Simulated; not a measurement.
Crystal: HfPbO3.

```xyz
5
Lattice="4.1555 0.0000 0.0000 0.0000 4.1555 0.0000 0.0000 0.0000 4.1555" Properties=species:S:1:pos:R:3 pbc="T T T"
Pb    0.0000    0.0000    0.0000
Hf    2.0777    2.0777    2.0777
O     2.0777    2.0777    0.0000
O     2.0777    0.0000    2.0777
O     0.0000    2.0777    2.0777
```

The cell comes from a database or a generator and needn't be the stable form of this composition.

```yaml
Program: an electronic-structure code
Task: relaxation of cell and atoms
Functional: BLYP
Dispersion: D4
Potentials_or_basis: built-in PAW
Cutoff: "420 eV (not typed: the program's choice for these potentials)"
k_mesh: 7 × 7 × 7
Occupations: fermi-dirac, width 0.05 eV
Spin: no spin polarisation
```

At the start: volume 14.35 Å³/atom.

Task: Where does the relaxation end?

Result: It ends after 8 steps and the volume is 15.00 Å³/atom (+4.5 %); space group Pm-3m (No. 221, to 0.05 Å).

Step by step:
| step | energy change (eV) | largest force (eV/Å) | volume (Å³) |
| --- | --- | --- | --- |
| 1 | 0.0000 | 0.0000 | 71.76 |
| 2 | -0.0001 | 0.0000 | 72.65 |
| 3 | 0.0002 | 0.0000 | 72.75 |
| 4 | -0.0311 | 0.0000 | 74.93 |
| 5 | -0.0310 | 0.0000 | 74.94 |
| 6 | -0.0467 | 0.0000 | 74.94 |
| 7 | -0.0466 | 0.0000 | 74.98 |
| 8 | -0.0466 | 0.0000 | 74.98 |

Final structure:
```
CELL_PARAMETERS angstrom
4.21676 0.00000 0.00000
0.00000 4.21676 0.00000
0.00000 0.00000 4.21676
ATOMIC_POSITIONS crystal
Pb 0.00000 0.00000 0.00000
Hf 0.50000 0.50000 0.50000
O 0.50000 0.50000 0.00000
O 0.50000 0.00000 0.50000
O 0.00000 0.50000 0.50000
```

Caveat: the plane-wave basis is chosen anew once the cell has moved, so the energies of steps on either side of that aren't comparable; the pressure holds a Pulay correction of +0.6 GPa for the finite cutoff; the PAW data sets come from PBE, with cores solved anew for the run's functional, which leaves a small shift of forces and pressure.

Timing: a run of the BLYP+D4 cell relaxation behind this (5 atoms in its input) took 32 s of wall time on one thread of Intel Xeon at 2.3 GHz, with a peak memory of 0.42 GiB. The command was `dft run input.yaml --threads 1 --pin off --max-ram 3584MiB --backend cpu --events-out ev --progress --plain --runs-dir out`. The host was shared, so the time is rough. The program was a development build.
